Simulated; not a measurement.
Input and command of a calculation (plane waves; scalar-relativistic PAW potentials unless the input names others):

```yaml
crystal:
  lattice:
    - [2.7572062895, 0.0, -0.0553067276]
    - [-1.3786031448, 2.3961687222, 0.0276533638]
    - [-0.0894715326, 0.0, 4.4617216519]
  atoms:
    - { symbol: Re, position: [0.3646505112, 0.7293010324, 0.25] }
    - { symbol: Re, position: [0.6353494888, 0.2706989676, 0.75] }
basis:
  ecutwfc: 420
kpoints:
  mp_grid: { grid: [16, 16, 8], kspacing: 0.3 }
hamiltonian:
  xc: pbe
scf:
  occupations: { method: gaussian, width: 0.1 }
  max_iter: 75
output:
  forces: true
  eigenvalues: true
  stress: true
```

```bash
dft run input.yaml --threads 1 --pin off --max-ram 1331MiB --backend cpu --events-out ev --progress --plain --runs-dir out
```

Problem. Will this input run?

Solution. The program refuses it, because of a mesh typed together with a spacing (kpoints.mp_grid.kspacing: not typed → 0.3). Without that key it is accepted.

Abridged log:
```
Error: invalid value for `kpoints.mp_grid.kspacing`: mutually exclusive with `grid` — set one or the other
```